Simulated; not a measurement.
Theory: DFT PBE, scalar-relativistic, plane waves, PAW. Settings: cutoff 420 eV, Γ-centred meshes spaced at most about 0.3 Å⁻¹, and about 0.25 Å⁻¹ or finer for metals (2π included), Gaussian smearing. No spin polarisation.

These are static total energies at zero pressure.

Two forms of W2C were relaxed alike.

1.

```
CELL_PARAMETERS angstrom
4.74657 0.00000 0.00000
0.00000 6.09569 0.00000
0.00000 0.00000 5.22748
ATOMIC_POSITIONS crystal
W 0.24453 0.12336 0.08104
W 0.74453 0.37664 0.91896
W 0.25547 0.37664 0.58104
W 0.75547 0.12336 0.41896
W 0.24453 0.87664 0.58104
W 0.74453 0.62336 0.41896
W 0.25547 0.62336 0.08104
W 0.75547 0.87664 0.91896
C 0.50000 0.12175 0.75000
C 0.00000 0.37826 0.25000
C 0.50000 0.87826 0.25000
C 0.00000 0.62174 0.75000
```

2.

```
CELL_PARAMETERS angstrom
3.06111 0.00000 0.00000
-1.53055 2.65099 0.00000
0.00000 0.00000 4.67820
ATOMIC_POSITIONS crystal
W 0.33333 0.66667 0.74638
W 0.66667 0.33333 0.25362
C 0.00000 0.00000 0.00000
```

Task: Which form is favoured at zero pressure, and by what margin per atom?

Result: Cell 1 is lower, by 73 meV/atom. Cell 1 has space group Pbcn (No. 60), 12.6 Å³/atom and no gap on its mesh; cell 2 has the anti-cadmium iodide type, space group P-3m1 (No. 164), 12.7 Å³/atom and no gap. In cell 1, around W lie 3 C at 2.11–2.13 Å and 12 W at 2.89–3.05 Å; around C lie 6 W at 2.11–2.13 Å. In cell 2, W has 3 C at 2.13 Å and 12 W at 2.90–3.06 Å; around C lie 6 W at 2.13 Å. Origin: cell 1 and cell 2, each reached from a Materials Project cell.

Spin–orbit coupling, which can matter for W, is left out.
